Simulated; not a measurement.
**Na2Te: pressure against volume**

Na2Te, Fm-3m, a = 7.279 Å. The structure is a COD entry; whether it is the stable form wasn't checked. The program: r2SCAN, PAW, 500 eV, Γ-centred 6×6×6 mesh on 3 atoms, Gaussian smearing 0.02 eV; no spin polarisation. Symmetry fixes shape and atoms, so the cell is only scaled; pressure is positive in compression.

```
V (Å³/atom) P (GPa)
     28.277        ?
     29.241     2.39
     30.205     1.46
     31.169     0.67
     32.133     0.00
     33.097    -0.57
     34.061    -1.06
     35.346    -1.60
```

Task: Take V0 = 32.133 Å³/atom, fit the third-order Birch–Murnaghan form to the other rows, and predict the missing pressure.

Result: With the Eulerian strain f = ½[(V0/V)^(2/3) − 1] and y = P/[3f(1 + 2f)^(5/2)], the form is the line y = B0 + 1.5 B0 (B0′ − 4) f. Rows (f, y): 0.03245, 20.98; 0.02106, 20.84; 0.01026, 20.69; -0.00976, 20.45; -0.01905, 20.44; -0.03078, 20.31. Means f = 0.0006967, y = 20.618; Σ(Δf)² = 0.003004, ΣΔfΔy = 0.03167; the slope is their ratio. y = 20.61 + 10.54 f GPa, so B0 = 20.6 GPa and B0′ = 4 + 2 × (10.54)/(3 × 20.61) = 4.34. At V = 28.277, f = 0.04448, y = 21.079 and P = 3.48 GPa. The run gave 3.48 GPa, the same to the digits shown.

Cost: 8 runs of about 0.99 core-minutes in all, on Arm Neoverse V1 (shared hosts).